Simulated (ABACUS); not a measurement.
**AlIr: single point with PBE**

Crystal: AlIr.

```xyz
2
Lattice="2.9946 0.0000 0.0000 0.0000 2.9946 0.0000 0.0000 0.0000 2.9946" Properties=species:S:1:pos:R:3 pbc="T T T"
Ir    1.5367    1.5079    1.4555
Al    0.0409   -0.0012    0.0014
```

The cell comes from a database or a generator and needn't be the stable form of this composition.

The cell isn't the ideal one: atoms moved at random, drawn with an rms of 0.05 Å.

```yaml
Program: ABACUS 3.10.1
Task: single point
Functional: PBE
Potentials_or_basis: PseudoDojo NC SR 0.4.1 PBE standard
Cutoff: 925 eV
Density_cutoff: 3701 eV
Basis: plane waves
k_mesh: 9 × 9 × 9
Occupations: fermi-dirac, width 0.05 eV
Spin: no spin polarisation
```

| Quantity | Value |
| --- | --- |
| Pressure | 4.7 GPa |
| Largest force | 0.338 eV/Å |
| Band gap on the k mesh | none (metal or under the smearing width) |

Forces on the atoms (eV/Å):
```
Ir   0.012 -0.089  0.325
Al  -0.012  0.089 -0.325
```

Stress tensor (GPa, compression positive):
```
 4.74  0.00  0.01
 0.00  4.73 -0.10
 0.01 -0.10  4.64
```

Levels at points of the mesh, in eV from the Fermi level:
```tsv
k point	band 6	band 7	band 8	band 9	band 10	band 11	band 12
(0.00, 0.00, 0.00)	-5.79	-5.79	-1.75	-1.75	-1.75	4.28	4.28
```

Wall time 24 s on 4 MPI ranks on Intel(R) Xeon(R) 6975P-C (Granite Rapids), on a shared host, peak memory 0.44 GiB a rank.

The run has no spin-orbit coupling, so splittings on Ir are missing.
